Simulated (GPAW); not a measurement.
Write an ASE script for GPAW 26.7.0 that does the following.

| Property | Result |
| --- | --- |
| Task | relaxation of cell and atoms |
| Functional | PBEsol |
| Dispersion | D3(BJ)+ATM |
| Potentials or basis | PAW data sets generated in the run's folder for this functional |
| Cutoff | 600 eV |
| Basis | pw |
| k mesh | 5 × 5 × 4 |
| Occupations | fermi-dirac, width 0.05 eV |
| Spin | no spin polarisation |
| Maxiter | 150 |
| Optimizer | BFGS |
| Fmax | 0.02 eV/Å |
| Max steps | 60 |
| Convergence | density=1e-05 forces=0.0001 |

The system is TiP.

```
CELL_PARAMETERS angstrom
4.23391 0.00000 0.00000
-2.11696 3.66667 0.00000
0.00000 0.00000 4.87092
ATOMIC_POSITIONS crystal
Ti 0.33333 0.66667 0.25000
Ti 0.66667 0.33333 0.75000
P 0.66667 0.33333 0.25000
P 0.33333 0.66667 0.75000
```

The cell comes from a database or a generator and needn't be the stable form of this composition.

These files were run (other wordings do the same):

run.py

```python
from ase import Atoms
from ase.calculators.mixing import SumCalculator
from ase.filters import FrechetCellFilter
from ase.io import write
from ase.optimize import BFGS
from dftd3.ase import DFTD3
from gpaw import GPAW, PW, setup_paths

setup_paths.insert(0, '.')

atoms = Atoms(['Ti', 'Ti', 'P', 'P'],
              cell=[[4.2339101657, 0.0, 0.0],
                    [-2.1169550828, 3.6666737608, 0.0],
                    [0.0, 0.0, 4.870924]],
              scaled_positions=[[0.3333333333, 0.6666666667, 0.25],
                                [0.6666666667, 0.3333333333, 0.75],
                                [0.6666666667, 0.3333333333, 0.25],
                                [0.3333333333, 0.6666666667, 0.75]],
              pbc=True)

calc = GPAW(mode=PW(600),
            xc='PBEsol',
            kpts={'size': (5, 5, 4), 'gamma': True},
            occupations={'name': 'fermi-dirac', 'width': 0.05},
            nbands=33,
            convergence={'density': 1e-05, 'forces': 0.0001},
            maxiter=150,
            txt='gpaw.txt')
atoms.calc = SumCalculator([calc, DFTD3(damping='d3bj', params_tweaks=dict(method='pbesol', atm=True))])
opt = BFGS(FrechetCellFilter(atoms), trajectory='relax.traj', logfile='-')
done = opt.run(fmax=0.02, steps=60)
calc.write('gs.gpw')
write('result.traj', atoms)
print('Converged:', done)
print('Cell:', atoms.cell.cellpar().round(4))
print('Volume:', round(atoms.get_volume(), 4))
print(atoms.get_scaled_positions().round(5))
```

Potentials or basis: PAW data sets generated in the run's folder for this functional, pw.

The run is started by

```console
$ gpaw-setup -f PBEsol P Ti
$ OMP_NUM_THREADS=1 python run.py
```

Results of the run:

```
Relaxed volume                         : 17.81 Å³/atom
Relaxed cell                           : a = 4.145 Å, b = 4.145 Å, c = 4.786 Å, α = 90.00°, β = 90.00°, γ = 120.00°
Space group after relaxing (to 0.05 Å) : P6_3/mmc (No. 194)
Energy gained by relaxing              : 21.1 meV/atom
Ionic steps                            : 6
Pressure after relaxing                : -0.1 GPa
Band gap on the k mesh                 : none (metal or under the smearing width)
Dispersion energy per atom             : -0.409 eV
```

Caveat: the real-space grid changes only in steps as the cell moves; pairwise dispersion overbinds metals, which lowers pressure and volume.

It took 2.3 min on 1 thread of Arm Neoverse V1, on a shared host, peak memory 0.26 GiB.
